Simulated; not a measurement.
Ge: the effect of functional

Ge:

```
Ge
1.0
     4.05040    0.00000    0.00000
    -2.02520    3.50775    0.00000
     0.00000    0.00000   10.99336
Ge
4
Cartesian
  2.0252 1.1693 4.5606
  0.0000 2.3385 10.0573
  0.0000 0.0000 5.2488
  0.0000 0.0000 10.7455
```

This isn't the form of Ge at room conditions, which is diamond.

Alike in all runs:

```yaml
Program: an electronic-structure code
Task: band structure
Potentials_or_basis: all-electron LAPW, scalar-relativistic
Basis_error_allowed: 0.002 eV/atom
k_mesh: 8 × 8 × 3
Occupations: fermi-dirac, width 0.05 eV
Spin: no spin polarisation
```

Q: One run gave: pressure -2.5 GPa; largest force 0.27 eV/Å. Which functional did it use?
A. LDA
B. PBEsol
C. r2SCAN

A: A.

```csv
functional,cutoff,pressure (GPa),largest force (eV/Å)
PBEsol,296 eV (chosen from the basis error),-1.6,0.17
LDA,296 eV (chosen from the basis error),-2.5,0.27
r2SCAN,295 eV (chosen from the basis error),-1.8,0.27
```

Wall times with 4 atoms in the input: LDA band structure, 72 s; PBEsol band structure, 72 s; r2SCAN band structure, 76 s. They ran on 2 threads of Arm Neoverse V2. The times give a sense of scale, and aren't a controlled comparison. The hosts were shared, so the times are rough. The program was a development build.
